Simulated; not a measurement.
## BaGaSi: distorted cells

These are results of an electronic-structure code, DFT PBE, scalar-relativistic, plane waves, PAW, not measurements.

Plane waves to 420 eV, a k mesh through Γ of 12×12×8 on the computed 3-atom cell and Gaussian smearing (0.10 eV); no spin polarisation.

Reference cell:

```
Ba Ga Si
1.0
     4.23780    0.00000    0.00000
    -2.11890    3.67004    0.00000
     0.00000    0.00000    5.18214
Ba Ga Si
1 1 1
Cartesian
  0.0000 0.0000 0.0000
  0.0000 2.4467 2.5911
  2.1189 1.2233 2.5911
```

Each variant moves atoms of this cell by the vectors given, if any (Å), and then applies a symmetric strain (tensor components, Cartesian axes). The reference cell isn't relaxed at this level. Energies are per atom at zero smearing, counted from the lowest variant. Pressure is positive in compression.

1. strain (xx yy zz yz xz xy, %) -6.03 -6.03 2.97 0.00 0.00 0.00
2. strain (xx yy zz yz xz xy, %) 1.44 1.44 -7.56 0.00 0.00 0.00
3. strain (xx yy zz yz xz xy, %) -5.47 -5.47 0.53 0.00 0.00 0.00
4. no strain; moves: Ba1 (0.122, -0.088, -0.168)

| result | ΔE (meV/atom) | P (GPa) | largest force (eV/Å) |
| --- | --- | --- | --- |
| A | 92.7 | 7.94 | 0.00 |
| B | 4.1 | 2.65 | 0.00 |
| C | 74.9 | 8.31 | 0.00 |
| D | 0.0 | 0.83 | 0.68 |

Which variant gave which result?

A is 1, B is 2, C is 3, D is 4. The pressure falls as the cell grows: from the smallest volume to the largest the variants are 3, 1, 2, 4.

Run times: 4 timed runs behind this (PBE single point; inputs of 3 atoms) needed 7.1 to 53 s of wall time each, on one thread (processor not recorded). The program was a development build.
